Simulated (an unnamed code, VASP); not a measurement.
# Ga35CN36 (C_Ga) in two plane-wave programs, part 2 of 2

One calculation is typed for both programs; each brings its own data sets. How far apart do they land? Of the first pair: The structure shown is the start of the unnamed-code relaxation below; VASP solves that cell, so the two are compared at the walk's first step.

VASP 6.6.1 and the unnamed code.

So far: Starting point; the unnamed code: relaxation, r2SCAN.

## 3. VASP: single point, r2SCAN, start cell, pair 1

Level of this step: r2SCAN; plane waves and PAW (Ga_d, N, C) (VASP).

The same cell, functional and mesh now go to VASP, with its own data sets.

Lines of VASP's logs that name or quote its potential files are left out.

The input, INCAR:

```
SYSTEM = Ga35CN36
PREC = Accurate
ENCUT = 580
EDIFF = 1E-06
NELM = 120
ISMEAR = 0
SIGMA = 0.01
LREAL = Auto
ALGO = Normal
METAGGA = R2SCAN
LASPH = .TRUE.
NELECT = 638
NBANDS = 376
LORBIT = 11
LWAVE = .FALSE.
LCHARG = .FALSE.
ISIF = 2
ISYM = 0
GGA_COMPAT = .FALSE.
EFERMI = MIDGAP
LMIXTAU = .TRUE.
NCORE = 2
```

The input, POSCAR:

```
Ga35CN36
1.0
    9.5498176343      0.0000000000      0.0000000000
   -4.7749088171      8.2703846728      0.0000000000
    0.0000000000      0.0000000000     10.3676632292
Ga N C
35 36 1
Direct
    0.2230673445      0.1068371104      0.2515753012
    0.1170428748      0.2248208606      0.4986848903
    0.2183535539      0.1092118488      0.7532589386
    0.1118158771      0.2197070719      0.0035488007
    0.2239820685      0.4406919562      0.2477980759
    0.1105992776      0.5516622480      0.4961084177
    0.2193569177      0.4416824784      0.7536193863
    0.1111294431      0.5515160637      0.0026109809
    0.2229251197      0.7830707103      0.2510450950
    0.1113012526      0.8839215211      0.5007742714
    0.2183424023      0.7731098677      0.7468391699
    0.1143196779      0.8941946829      0.0018075212
    0.5612207853      0.1138694314      0.2478708985
    0.4495671972      0.2272111969      0.5008015678
    0.5612086377      0.1120928514      0.7493655830
    0.4449342888      0.2236495729      0.0042349727
    0.5515303990      0.4459651088      0.2480180869
    0.5512674087      0.4459080376      0.7502703192
    0.4461222065      0.5585680936      0.9953748277
    0.5508724586      0.7761719985      0.2465793828
    0.4411046944      0.8856398209      0.5033007810
    0.5610675749      0.7824536894      0.7486601203
    0.4495205885      0.8916772668      0.0021623745
    0.8919024835      0.1148681757      0.2459222434
    0.7819027676      0.2246461408      0.4960432150
    0.8875971986      0.1089152483      0.7540429147
    0.7780439711      0.2274125176      0.9983226472
    0.8880198815      0.4491660481      0.2500230710
    0.7808910171      0.5547399766      0.5030626367
    0.8900995162      0.4470481297      0.7452013852
    0.7799687259      0.5544512355      0.9955408246
    0.8842627483      0.7778938048      0.2474004936
    0.7767263039      0.8834437924      0.4981310529
    0.8867959823      0.7766962789      0.7450287330
    0.7771778780      0.8936302593      0.0007638916
    0.2273968651      0.1130033290      0.4403570891
    0.1061417337      0.2208293897      0.1853909562
    0.2251738312      0.1108069378      0.9340705602
    0.1160961455      0.2271787921      0.6894611488
    0.2216306889      0.4446394147      0.4427251251
    0.1093434796      0.5561616759      0.1835438669
    0.2218037722      0.4449089306      0.9331759516
    0.1101801763      0.5564536817      0.6833502250
    0.2239109165      0.7768729333      0.4336055195
    0.1073405034      0.8883931390      0.1914926205
    0.2196514489      0.7740902332      0.9417094078
    0.1164616146      0.8892059186      0.6873785194
    0.5609258666      0.1157102164      0.4392878992
    0.4401904816      0.2238144987      0.1880247223
    0.5535272801      0.1138927677      0.9408478829
    0.4440864564      0.2220408207      0.6831326253
    0.5572531375      0.4472478786      0.4422110266
    0.4422532027      0.5496598018      0.1871384088
    0.5525264312      0.4470545381      0.9362191639
    0.4427864936      0.5502105621      0.6899976245
    0.5575326436      0.7742055845      0.4397139355
    0.4427023765      0.8858236092      0.1837945502
    0.5546836141      0.7819618139      0.9357870511
    0.4493257210      0.8914303617      0.6907907637
    0.8842566914      0.1054305252      0.4379605992
    0.7817117940      0.2276087600      0.1860790573
    0.8893367887      0.1128775791      0.9333520762
    0.7835314110      0.2242807407      0.6866723815
    0.8866993663      0.4476674479      0.4400419747
    0.7809984788      0.5543831613      0.1847708551
    0.8932203411      0.4495630067      0.9399273283
    0.7773649579      0.5502462316      0.6889747325
    0.8934317408      0.7834606559      0.4384479800
    0.7819584726      0.8934775458      0.1853314443
    0.8932463510      0.7780349107      0.9407827766
    0.7775839397      0.8855873445      0.6841362266
    0.4464639316      0.5585648289      0.4953972642
```

The input, KPOINTS:

```
Points of the shifted mesh
1
Reciprocal
 0.2500000000  0.2500000000  0.2500000000 1
```

The projector-augmented-wave data sets are Ga_d, N and C (PBE family, release 64).

Started as:

```console
mpirun -np 8 vasp_std
```

Numbers of over 12 decimals in the logs are rounded to 6 here.

What it wrote:

```text
[banner, memory and clock lines left out]
running    8 mpi-ranks, on    1 nodes
[...]
|                                                                             |
|               ----> ADVICE to this user running VASP <----                  |
|                                                                             |
|     You enforced a specific xc type in the INCAR file but a different       |
|     [... a line on the potential file left out ...]
|     I HOPE YOU KNOW WHAT YOU ARE DOING!                                     |
|                                                                             |

 LDA part: xc-table for (None), standard interpolation
 POSCAR, INCAR and KPOINTS ok, starting setup
[...]
entering main loop
       N       E                     dE             d eps       ncg     rms          rms(c)
DAV:   1     0.128096622172E+05    0.12810E+05   -0.24064E+05   752   0.346E+03
DAV:   2     0.257143644341E+04   -0.10238E+05   -0.97529E+04   752   0.100E+03
DAV:   3    -0.443276296427E+03   -0.30147E+04   -0.28116E+04   888   0.351E+02
DAV:   4    -0.901708080928E+03   -0.45843E+03   -0.44538E+03   824   0.134E+02
DAV:   5    -0.959253778682E+03   -0.57546E+02   -0.57066E+02  1296   0.472E+01BRMIX: very serious problems
 the old and the new charge density differ
 old charge density:   639.00000 new  638.00001
    0.427E+01
DAV:   6    -0.840599014016E+03    0.11865E+03   -0.22088E+02  1216   0.568E+01    0.144E+01
DAV:   7    -0.790141232555E+03    0.50458E+02   -0.54599E+01   856   0.187E+01    0.101E+01
DAV:   8    -0.818957457665E+03   -0.28816E+02   -0.12997E+01   848   0.274E+01    0.568E+00
DAV:   9    -0.781027578555E+03    0.37930E+02   -0.80704E+00   848   0.146E+01    0.324E+00
[...]
DAV:  45    -0.785582383248E+03   -0.46171E-05   -0.64893E-05  1136   0.423E-02    0.186E-02
DAV:  46    -0.785582384018E+03   -0.76935E-06   -0.14999E-05   800   0.189E-02    0.168E-02
DAV:  47    -0.785582384761E+03   -0.74372E-06   -0.20905E-06   512   0.112E-02
   1 F= -.78558238E+03 E0= -.78558238E+03  d E =0.000000E+00
```

From OUTCAR (step 3):

```text
 POSITION                                       TOTAL-FORCE (eV/Angst)
 -----------------------------------------------------------------------------------
      1.62011      0.88358      2.60825        -0.711213      0.276889      0.335936
      0.04424      1.85935      5.17020        -0.020475     -1.398989      1.055180
      1.56376      0.90322      7.80953         0.802429      0.335477     -1.321381
      0.01874      1.81706      0.03679        -0.055749      0.254516     -1.523962
      0.03472      3.64469      2.56909        -0.882318      0.619130     -0.220832
     -1.57793      4.56246      5.14348        -0.680833      1.262381      0.771473
     -0.01417      3.65288      7.81327        -0.626280      0.315052     -1.313083
     -1.57217      4.56125      0.02707        -0.182106      0.819366     -0.895002
     -1.61020      6.47630      2.60275         0.070601     -0.823209     -1.104239
     -3.15774      7.31037      5.19186         0.014492      0.991730     -0.072218
     -1.60640      6.39392      7.74298         0.594922      0.554886      1.282924
     -3.17797      7.39533      0.01874         0.349877     -0.992957     -0.260657
      4.81584      0.94174      2.56984        -0.458664     -0.165414      0.135428
      3.20837      1.87912      5.19214        -0.491878     -1.064491      0.248342
[...]
-----------------------------------------------------------------------------------
    total drift:                                0.017980     -0.008956      0.010636

  FREE ENERGIE OF THE ION-ELECTRON SYSTEM (eV)
  ---------------------------------------------------
  free  energy   TOTEN  =      -785.5823847613 eV

  energy  without entropy=     -785.5823847613  energy(sigma->0) =     -785.58238476

[... 1 further part left out ...]
```

The run ends at a pressure of -2.53 GPa, with forces up to 3.7 eV/Å.

## 4. Differences

Known differences besides the potentials themselves: VASP keeps PBE cores, the unnamed code makes them for the functional; fixed occupations in the unnamed code, narrow Gaussian smearing in VASP; the cutoff is 500 eV in the unnamed code and 580 eV in VASP (PREC = Accurate, projectors in real space). Total energies have different zeros and are not compared.

Forces on 7 of the 72 atoms, those with the largest forces and the largest differences (eV/Å; atoms numbered as in POSCAR):

| atom | unnamed code x, y, z | VASP x, y, z |
| --- | --- | --- |
| Ga18 | 1.563, -1.308, -0.389 | 1.593, -1.335, -0.397 |
| Ga23 | -1.347, -0.240, -1.247 | -1.377, -0.227, -1.274 |
| N40 | 3.231, 1.446, -0.678 | 3.289, 1.475, -0.689 |
| N41 | 0.727, -0.110, 1.948 | 0.736, -0.106, 1.984 |
| N52 | -2.932, 2.043, -0.221 | -2.975, 2.078, -0.228 |
| N55 | -0.864, 1.499, -3.007 | -0.889, 1.524, -3.069 |
| N56 | -0.946, -3.452, 0.400 | -0.964, -3.499, 0.401 |

The forces differ by 16 meV/Å r.m.s., which is 2.0 % of the r.m.s. force of 0.836 eV/Å (both taken over all components). The cell carries a charge of +1 e against a uniform background, so its pressure also hangs on how the neutralising background is counted, and in a defect's cell a gap may be the spacing between its levels.

## 5. The unnamed code: relaxation, r2SCAN

This run makes the geometry at which the two programs are then compared.

The structure compared here is the end of the unnamed-code relaxation.

This is the run of step 2 again, met here at its other cell.

## 6. VASP: single point, r2SCAN, relaxed atoms in a fixed cell, pair 2

The same cell, functional and mesh now go to VASP, with its own data sets.

INCAR is that of step 3.

The input, POSCAR:

```
Ga35CN36
1.0
    9.5498176305      0.0000000029      0.0000000000
   -4.7749088178      8.2703846681      0.0000000000
    0.0000000000      0.0000000000     10.3676632300
Ga N C
35 36 1
Direct
    0.2230542751      0.1114578723      0.2485966689
    0.1178874321      0.2251228500      0.5007435774
    0.2227976890      0.1109756952      0.7511865345
    0.1127729089      0.2250095431      0.9991659022
    0.2308419483      0.4486586374      0.2523891697
    0.1182724240      0.5605980241      0.5008611609
    0.2243418492      0.4453446450      0.7407290325
    0.1128226694      0.5551467432      0.9991966311
    0.2231242539      0.7780149108      0.2485177744
    0.1115450831      0.8895364367      0.5003670229
    0.2229229903      0.7782737633      0.7512845810
    0.1116015832      0.8895276299      0.9998946501
    0.5568190363      0.1116317327      0.2496100986
    0.4405695070      0.2250980090      0.5008010903
    0.5565589498      0.1115189082      0.7502533440
    0.4458783233      0.2250334725      0.9992285571
    0.5525850497      0.4485623175      0.2524575029
    0.5557520108      0.4453455082      0.7408376502
    0.4449510662      0.5561709030      0.9949652962
    0.5524545901      0.7702343596      0.2523582342
    0.4404814065      0.8828217357      0.5009038462
    0.5558475994      0.7767745059      0.7407494787
    0.4459542932      0.8882924951      0.9991936741
    0.8895229727      0.1115915081      0.2494699177
    0.7780990509      0.2230025617      0.5009605266
    0.8896635674      0.1114738038      0.7502044575
    0.7782502347      0.2228730119      0.0000058939
    0.8895161393      0.4443183099      0.2496250029
    0.7760096990      0.5605348313      0.5008272969
    0.8896471757      0.4445845863      0.7502429040
    0.7760918392      0.5552410629      0.9992378665
    0.8897029224      0.7780870301      0.2485802698
    0.7760227939      0.8832156946      0.5007596000
    0.8902164957      0.7783433718      0.7512170556
    0.7761009020      0.8883423980      0.9991871684
    0.2220030012      0.1107962743      0.4369822337
    0.1136438603      0.2259561495      0.1902207866
    0.2229420066      0.1122572224      0.9392928770
    0.1119024075      0.2216778345      0.6872779628
    0.2646326815      0.4666017751      0.4484065976
    0.1136079014      0.5540452942      0.1903077932
    0.2248699937      0.4460915099      0.9307497327
    0.1119346606      0.5566333581      0.6874141480
    0.2222391787      0.7788544393      0.4368786912
    0.1119733647      0.8891517879      0.1879599869
    0.2229725125      0.7780979453      0.9393868976
    0.1120015863      0.8891466810      0.6887515121
    0.5548256192      0.1112025224      0.4390252424
    0.4470147082      0.2259353771      0.1903494427
    0.5554327615      0.1114380058      0.9389966823
    0.4444480115      0.2217055943      0.6873824132
    0.5355366254      0.4655482918      0.4485872084
    0.4453050261      0.5557655235      0.1819558293
    0.5549988506      0.4460957317      0.9308640863
    0.4451899237      0.5559518654      0.6521242848
    0.5345271710      0.7363712927      0.4484614009
    0.4470453605      0.8874812666      0.1902823119
    0.5550025272      0.7762272938      0.9307459197
    0.4445808043      0.8891594038      0.6874396428
    0.8897450122      0.1112936494      0.4390048535
    0.7785990858      0.2225054378      0.1884759440
    0.8895933255      0.1114924536      0.9389325776
    0.7786050241      0.2225102002      0.6889448032
    0.8898847856      0.4462187313      0.4390364049
    0.7751710652      0.5541093486      0.1903253516
    0.8896472539      0.4456515850      0.9389770040
    0.7793191095      0.5566213809      0.6873782191
    0.8902748679      0.7790339333      0.4369637299
    0.7751517886      0.8874556148      0.1902398011
    0.8888434359      0.7781617574      0.9393106509
    0.7794950697      0.8891956483      0.6873024801
    0.4451291075      0.5561241070      0.4995293975
```

KPOINTS is that of step 3.

Started as:

```console
mpirun -np 8 vasp_std
```

What it wrote:

```text
[banner, memory and clock lines left out]
running    8 mpi-ranks, on    1 nodes
[...]
[... a notice as in an earlier step ...]

 LDA part: xc-table for (None), standard interpolation
 POSCAR, INCAR and KPOINTS ok, starting setup
[...]
entering main loop
       N       E                     dE             d eps       ncg     rms          rms(c)
DAV:   1     0.128465497070E+05    0.12847E+05   -0.24021E+05   752   0.346E+03
DAV:   2     0.255621508843E+04   -0.10290E+05   -0.98096E+04   752   0.999E+02
DAV:   3    -0.438999627649E+03   -0.29952E+04   -0.28015E+04   872   0.350E+02
DAV:   4    -0.895989146231E+03   -0.45699E+03   -0.44247E+03   800   0.134E+02
DAV:   5    -0.962676388318E+03   -0.66687E+02   -0.65955E+02  1296   0.492E+01BRMIX: very serious problems
 the old and the new charge density differ
 old charge density:   639.00000 new  637.99999
    0.422E+01
DAV:   6    -0.845643299012E+03    0.11703E+03   -0.22143E+02  1208   0.556E+01    0.139E+01
DAV:   7    -0.793903263516E+03    0.51740E+02   -0.51031E+01   880   0.164E+01    0.991E+00
DAV:   8    -0.830432075866E+03   -0.36529E+02   -0.19881E+01   864   0.375E+01    0.451E+00
DAV:   9    -0.784080782865E+03    0.46351E+02   -0.11491E+01   824   0.140E+01    0.426E+00
[...]
DAV:  25    -0.790469838573E+03   -0.89234E-05   -0.35558E-06   600   0.889E-03    0.333E-03
DAV:  26    -0.790469848276E+03   -0.97030E-05   -0.61375E-06   656   0.839E-03    0.191E-03
DAV:  27    -0.790469848232E+03    0.44005E-07   -0.19794E-06   456   0.619E-03
   1 F= -.79046985E+03 E0= -.79046985E+03  d E =0.000000E+00
```

Hardware: 8 MPI ranks of AMD EPYC 9R14 (Zen 4), shared host.

OUTCAR, selected parts (step 6):

```text
 POSITION                                       TOTAL-FORCE (eV/Angst)
 -----------------------------------------------------------------------------------
      1.59793      0.92180      2.57737         0.007951      0.003208     -0.006313
      0.05086      1.86185      5.19154        -0.008368      0.016601     -0.010494
      1.59778      0.91781      7.78805         0.005633      0.002638      0.007943
      0.00256      1.86092     10.35902        -0.004032     -0.000263      0.001616
      0.06219      3.71058      2.61669        -0.010836      0.009940      0.016726
     -1.54732      4.63636      5.19276         0.009599     -0.016324     -0.009788
      0.01594      3.68317      7.67963         0.032047     -0.000258      0.001936
     -1.57334      4.59128     10.35933        -0.002871      0.001393      0.002686
     -1.58415      6.43448      2.57655        -0.000129      0.004882      0.006188
     -3.18222      7.35681      5.18764         0.001396     -0.000946      0.005802
     -1.58731      6.43662      7.78907        -0.003032      0.008051      0.001929
     -3.18164      7.35674     10.36657         0.000290     -0.001446     -0.002710
      4.78449      0.92324      2.58787        -0.006688     -0.000387     -0.004005
      3.13254      1.86165      5.19214         0.017503      0.022296     -0.012961
[...]
-----------------------------------------------------------------------------------
    total drift:                               -0.013967      0.017547     -0.117162

  FREE ENERGIE OF THE ION-ELECTRON SYSTEM (eV)
  ---------------------------------------------------
  free  energy   TOTEN  =      -790.4698482320 eV

  energy  without entropy=     -790.4698482320  energy(sigma->0) =     -790.46984823

[... 1 part as in an earlier step ...]
```

The run ends at a pressure of -4.64 GPa, with forces up to 0.032 eV/Å.

## 7. Differences

The two programs side by side:

| quantity | unnamed code | VASP | difference |
| --- | --- | --- | --- |
| gap on the k mesh (eV) | 3.811 | 3.800 | +0.011 |

The largest component of a force difference here is 33 meV/Å. A gap on the mesh is an upper bound, since the band edges may lie between its points. The cell carries a charge of +1 e against a uniform background, so its pressure also hangs on how the neutralising background is counted, and in a defect's cell a gap may be the spacing between its levels.

## 8. Outcome

```json
{
 "r.m.s. force difference (single point, r2SCAN, start cell, pair 1)": "2.0 % of the r.m.s. force",
 "difference in gap on the k mesh (single point, r2SCAN, relaxed atoms in a fixed cell, pair 2)": "0.011 eV",
 "r.m.s. force difference (single point, r2SCAN, relaxed atoms in a fixed cell, pair 2)": "7.1 meV/Å"
}
```

**Reading.** The r.m.s. force difference is 2.0 % of the r.m.s. force (single point, r2SCAN, start cell, pair 1), within the 3 % picked in this series as the mark of a large difference. How closely two codes agree says nothing of how well the functional describes the real material.

[Lines on the potential files, build, host, timing and source positions are cut from VASP's logs without a mark.]

[Logs are printed without paths, hosts, clocks, repeated set-up lines and the standing remarks that a program may print on its own settings, such as how far it seeks lower states.]

[Hosts, paths, dates, database ids (printed as entryN), source tags and the programs' standing remarks are cut or masked in the printed files.]

[VASP runs that did not converge can be left out without a line of their own.]
